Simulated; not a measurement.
# PIr2: convergence with xc grid

Input of the first run (xc grid 1); the others differ in this setting and in those tied to it:

input.yaml

```yaml
crystal:
  lattice:
    - [0.0, 2.7675, 2.7675]
    - [2.7675, 0.0, 2.7675]
    - [2.7675, 2.7675, 0.0]
  atoms:
    - { symbol: Ir, position: [0.75, 0.75, 0.75] }
    - { symbol: Ir, position: [0.25, 0.25, 0.25] }
    - { symbol: P, position: [0.0, 0.0, 0.0] }
hamiltonian:
  xc: r2scan
  pseudopotentials: { kind: paw, level: accurate }
kpoints:
  mp_grid: { grid: [7, 7, 7] }
scf:
  occupations: { method: gaussian, width: 0.1 }
output:
  forces: true
  stress: true
  eigenvalues: true
basis:
  xc_grid: 1
```

Potentials or basis: built-in PAW earlier set.

Command:

```sh
$ dft run input.yaml --threads 2 --pin off --max-ram 5632MiB --backend cpu --events-out ev --progress --plain --runs-dir out
```

Hardware: 2 threads of Arm Neoverse V2, with other jobs on the host.

| xc grid | energy less the tightest run, at zero smearing (meV/atom) | SCF cycles | CPU time (s) | peak memory (GiB) |
| --- | --- | --- | --- | --- |
| 1 | 0.03 | 8 | 9.3 | 0.41 |
| 2 | 0.00 | 8 | 9.5 | 0.43 |
| 3 | 0.00 | 8 | 10 | 0.5 |
| 4 | 0.00 | 8 | 11 | 0.65 |
| 5 | 0.00 | 8 | 12 | 0.89 |

Against the tightest run, the energy stays within 1 meV/atom from 1 on. The tightest run that finished is the yardstick and may itself not be fully converged.

 Spin-orbit coupling is left out, which matters for the levels of Ir.
